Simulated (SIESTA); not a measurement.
**Ag2F in SIESTA: convergence with k mesh**

The system is Ag2F, a slab with vacuum.

```
Ag F
1.0
     2.97735    0.00000    0.00000
    -1.48868    2.57846    0.00000
     0.00000    0.00000   24.15654
Ag F
4 2
Direct
  0.33333 0.66667 0.31047
  0.66667 0.33333 0.45406
  0.33333 0.66667 0.54594
  0.66667 0.33333 0.68953
  0.00000 0.00000 0.38227
  0.00000 0.00000 0.61773
```

| Item | Value |
| --- | --- |
| Program | SIESTA 5.4.2 |
| Task | single point |
| Functional | PBE |
| Potentials or basis | PseudoDojo 0.4 standard (PBE files) |
| Basis | DZP (energy shift 0.003 Ry; two zetas on semicore shells) |
| Grid cutoff | 800 Ry |
| Energy shift | 0.003 Ry |
| k mesh | 2 × 2 × 1 |
| Occupations | fermi-dirac, width 0.05 eV |
| Spin | no spin polarisation |

These are the settings of the first run; the series varies k mesh, with any setting tied to it.

Hardware: 1 thread of Arm Neoverse V1, on a shared host.

```
     k mesh  energy less the tightest run, at zero smearing (meV/atom)  largest force (eV/Å)  SCF cycles  CPU time (s)  peak memory (GiB)
  2 × 2 × 1                                                     369.43                 1.083          13            78               0.49
  4 × 4 × 1                                                      14.84                 0.714          15            88               0.49
  6 × 6 × 1                                                     -10.95                 0.318          12            78               0.49
  7 × 7 × 1                                                      15.57                 0.395          15            91               0.49
  8 × 8 × 1                                                      -1.69                 0.332          14            90               0.49
10 × 10 × 1                                                       1.36                 0.292          14            94               0.49
12 × 12 × 1                                                       0.00                 0.345          12            89               0.49
```

Not settled before the last step: the energy (to 1 meV/atom), the largest force (to 0.005 eV/Å). Meshes of other sizes hit other points, so gaps and Fermi surfaces needn't settle smoothly. The tightest run that finished is the yardstick and may itself not be fully converged.

Caveat, for the tightest run too: the basis of atomic orbitals isn't converged, which shifts pressures, moduli and gaps.
